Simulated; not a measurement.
Single points with PBE, PAW, spin-restricted, at the geometries given.

**Question.** Rank them by formation energy per atom at these unrelaxed geometries, against the elements' usual phases, most negative first.
A.
BaCd (420 eV, 8×8×8 mesh on the cell that ran, as a rule the primitive one, fermi-dirac 0.1 eV)
Space group Pm-3m (No. 221). a = 4.125 Å, b = 4.125 Å, c = 4.125 Å, α = 90.00°, β = 90.00°, γ = 90.00°
```csv
atom,site,symmetry,x,y,z
Ba,1b,m-3m,0.5000,0.5000,0.5000
Cd,1a,m-3m,0.0000,0.0000,0.0000
```
B.
ScPt (420 eV, 10×10×10 mesh on the cell that ran, as a rule the primitive one, fermi-dirac 0.1027 eV)
```cif
data_structure
_symmetry_space_group_name_H-M 'Pm-3m'
_symmetry_Int_Tables_number 221
_cell_length_a 3.2266
_cell_length_b 3.2266
_cell_length_c 3.2266
_cell_angle_alpha 90.000
_cell_angle_beta 90.000
_cell_angle_gamma 90.000
_cell_volume 33.59
loop_
_atom_site_label
_atom_site_type_symbol
_atom_site_symmetry_multiplicity
_atom_site_Wyckoff_symbol
_atom_site_fract_x
_atom_site_fract_y
_atom_site_fract_z
_atom_site_occupancy
Sc1 Sc 1 b 0.50000 0.50000 0.50000 1
Pt1 Pt 1 a 0.00000 0.00000 0.00000 1
```
C.
MoS2 (420 eV, 9×9×9 mesh on the cell that ran, as a rule the primitive one, methfessel-paxton 0.1334 eV)
```cif
data_structure
_symmetry_space_group_name_H-M 'R3m:H'
_symmetry_Int_Tables_number 160
_cell_length_a 3.1513
_cell_length_b 3.1513
_cell_length_c 18.5629
_cell_angle_alpha 90.000
_cell_angle_beta 90.000
_cell_angle_gamma 120.000
_cell_volume 159.64
loop_
_atom_site_label
_atom_site_type_symbol
_atom_site_symmetry_multiplicity
_atom_site_Wyckoff_symbol
_atom_site_fract_x
_atom_site_fract_y
_atom_site_fract_z
_atom_site_occupancy
S1 S 3 a 0.66667 0.33333 0.08307 1
Mo1 Mo 3 a 0.33333 0.66667 0.00007 1
S2 S 3 a 0.33333 0.66667 0.25007 1
```

**Answer.** B (-1.17 eV), C (-0.87 eV), A (-0.31 eV).

Origins: BaCd, a known structure type with other elements, at an estimated volume; ScPt, a database entry at a rescaled volume; MoS2, a known structure type with other elements, at an estimated volume. Caveats for one or more cells: atoms or cell far from equilibrium; an odd or shifted mesh can miss the band edges, so this level's true gap may be smaller.

Time and hardware: 3 timed runs behind this (inputs of 2 to 3 atoms) took 11 to 27 s of wall time each, on one thread (processor not recorded). The program was a development build.
